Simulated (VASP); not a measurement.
Runs of VASP 6.6.1 on Sr3SnO. It takes space group Pm-3m (No. 221, cubic). Conventional cell: a = 5.120 Å, b = 5.120 Å, c = 5.120 Å, α = 90.00°, β = 90.00°, γ = 90.00°. Sn (site symmetry m-3m) is surrounded by 12 Sr at 3.62 Å. Sr (site symmetry 4/mmm) is surrounded by 2 O at 2.56 Å. O (site symmetry m-3m) has 6 Sr at 2.56 Å as nearest neighbours. 

```tsv
task	level	cell	cutoff (eV)	smearing	gap on the mesh (eV)	pressure (GPa)	relaxed volume (Å³/atom)
relaxation of cell and atoms	PBEsol+D3(BJ)	relaxed	600	fermi-dirac 0.05 eV	none	0.0	(b)
single point	PBE	as given	520	gaussian 0.011 eV	none	1.6	-
relaxation of cell and atoms	PBE+D3	relaxed	600	fermi-dirac 0.05 eV	none	0.0	26.96
relaxation of cell and atoms	RPBE	relaxed	600	fermi-dirac 0.05 eV	none	0.0	28.92
relaxation of cell and atoms	revPBE	relaxed	600	fermi-dirac 0.05 eV	none	0.0	28.62
relaxation of cell and atoms	PBE+rVV10	relaxed	600	fermi-dirac 0.05 eV	none	0.0	27.32
relaxation of cell and atoms	PBE+D4	relaxed	600	fermi-dirac 0.05 eV	none	0.0	(d)
relaxation of cell and atoms	PBEsol+D3	relaxed	600	fermi-dirac 0.05 eV	none	0.0	25.89
relaxation of cell and atoms	BLYP	relaxed	600	fermi-dirac 0.05 eV	none	0.0	(c)
relaxation of cell and atoms	PBE+D3(BJ)	relaxed	600	fermi-dirac 0.05 eV	none	0.0	26.77
relaxation of cell and atoms	PBE+TS	relaxed	600	fermi-dirac 0.05 eV	none	0.0	(a)
```

Alike in all rows: potentials or basis VASP PAW PBE potentials, release 64 (Sn_d, Sr_sv, O); no spin polarisation; k mesh 5 × 5 × 5.

Task: Estimate the missing entries.

Result: (a) 24.51; (b) 25.44; (c) 28.80; (d) 27.10.

Caveats: pairwise dispersion overbinds metals, which lowers pressure and volume (some runs); the PAW data sets were made with another functional, which shifts forces and pressure a little (some runs); atom-pairwise D2, TS and ULG terms overbind metals (some runs).

A k mesh can miss the band edges, and the runs leave out spin-orbit coupling on Sn, Sr.

A gap of «none» marks a metal or a gap under the smearing width.

Run times: 11 timed runs behind this (inputs of 5 atoms) took 23 s to 19 min of wall time each (median 65 s), on one MPI rank of AMD EPYC 9R45 (Zen 5) or Intel Xeon 6975P-C (Granite Rapids). For example: PBE single point, 23 s; PBE+D3 cell relaxation, 36 s; PBEsol+D3(BJ) cell relaxation, 62 s; PBEsol+D3 cell relaxation, 72 s; RPBE cell relaxation, 72 s; BLYP cell relaxation, 2.9 min. Launch command: `mpirun -np 1 vasp_std > vasp.out`. Each time covers all that its run computed. The hosts were shared, so the times are rough.
